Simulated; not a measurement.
**CrB (Cmcm)**

These are results of DFT PBE, scalar-relativistic, plane waves, PAW, not measurements.

Cutoff 420 eV; k points 16×16×14 on the computed 4-atom cell (Γ-centred); Gaussian smearing, width 0.10 eV; no spin polarisation.

The structure is relaxed at this level of theory with its symmetry kept. Whether it is the stable form of this composition wasn't checked.

```cif
data_structure
_symmetry_space_group_name_H-M 'Cmcm'
_symmetry_Int_Tables_number 63
_cell_length_a 2.9248
_cell_length_b 7.8367
_cell_length_c 2.9142
_cell_angle_alpha 90.000
_cell_angle_beta 90.000
_cell_angle_gamma 90.000
_cell_volume 66.80
loop_
_atom_site_label
_atom_site_type_symbol
_atom_site_symmetry_multiplicity
_atom_site_Wyckoff_symbol
_atom_site_fract_x
_atom_site_fract_y
_atom_site_fract_z
_atom_site_occupancy
Cr1 Cr 4 c 0.00000 0.14527 0.75000 1
B1 B 4 c 0.00000 0.43542 0.75000 1
```

```json
{
 "Space group": "Cmcm (No. 63)",
 "Volume per atom": "8.35 Å³",
 "Formation energy from the elements' standard states (uncorrected)": "-0.526 eV/atom",
 "Kohn–Sham band gap": "none (metal)",
 "Density of states at the Fermi level": "2.83 states/eV per cell",
 "Löwdin character within 0.5 eV of the Fermi level": "Cr 3d 93 %",
 "Bader charges (e)": "Cr (2 in the cell) 0.78, B (2 in the cell) -0.78"
}
```

Spin polarisation was left out, and a magnetic state may lie lower.

A ferromagnetic start lost its moments in a first run, so spin was left out; other magnetic orders weren't tried.

Cost: 1 run of about 2.2 core-minutes, on Arm Neoverse V1 (shared hosts).